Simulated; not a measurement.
# KNaICl: what symmetry allows forces and stress to be

```xyz
4
Lattice="4.5913 0.0000 0.0000 0.0000 4.5913 0.0000 0.0000 0.0000 6.7368" Properties=species:S:1:pos:R:3 pbc="T T T"
K     2.2956    2.2956    3.3265
Na    0.0000    0.0000    0.0018
I     2.2956    2.2956    0.0419
Cl    0.0000    0.0000    3.3666
```

All numbers below come from DFT PBE, scalar-relativistic, plane waves, PAW.

Settings: cutoff 420 eV, Γ-centred mesh 6×6×4 on the computed 4-atom cell, Gaussian smearing of 0.02 eV; no spin polarisation.

This distorted cell has space group P4mm, with 8 operations.

Task: Without a calculation: in which directions can each atom feel a force?

Result: A force must be left unchanged by every operation that keeps its atom in place, so it lies in the space that those operations leave fixed. Atoms that the group maps onto each other feel forces of one size.
```
atom site symmetry operations at the site equivalent to atom allowed force (Cartesian)
  K1            4mm                       8                   1   along (0.00, 0.00, 1.00)
 Na2            4mm                       8                   2   along (0.00, 0.00, 1.00)
  I3            4mm                       8                   3   along (0.00, 0.00, 1.00)
 Cl4            4mm                       8                   4   along (0.00, 0.00, 1.00)
```

That leaves 4 independent force components of 12, tied by 1 condition that the forces sum to zero, so 3 remain. A relaxation in this cell that keeps the symmetry moves the atoms in these directions alone.

Task: And the stress tensor?

Result: It must be invariant under the point group, which leaves 2 independent components: yz, xz, xy vanish; xx = yy.

Task: Do the computed values obey this?

Result: Yes. Forces (eV/Å):
```
K1   0.000  0.000  0.204
Na2  0.000  0.000 -0.002
I3   0.000  0.000 -0.206
Cl4  0.000  0.000  0.005
```

Stress (GPa, compression positive, xx yy zz yz xz xy): -0.62 -0.62 0.37 0.00 0.00 0.00. The program imposes the same operations on density, forces and stress, so this confirms the analysis and is no independent test of the calculation.

The PBE single point behind this (4 atoms in its input) took 16 s of wall time on one thread (processor not recorded). Command: `dft run input.yaml --threads 1 --pin off --max-ram 1331MiB --backend cpu --events-out ev --progress --plain --runs-dir out`. The program was a development build.
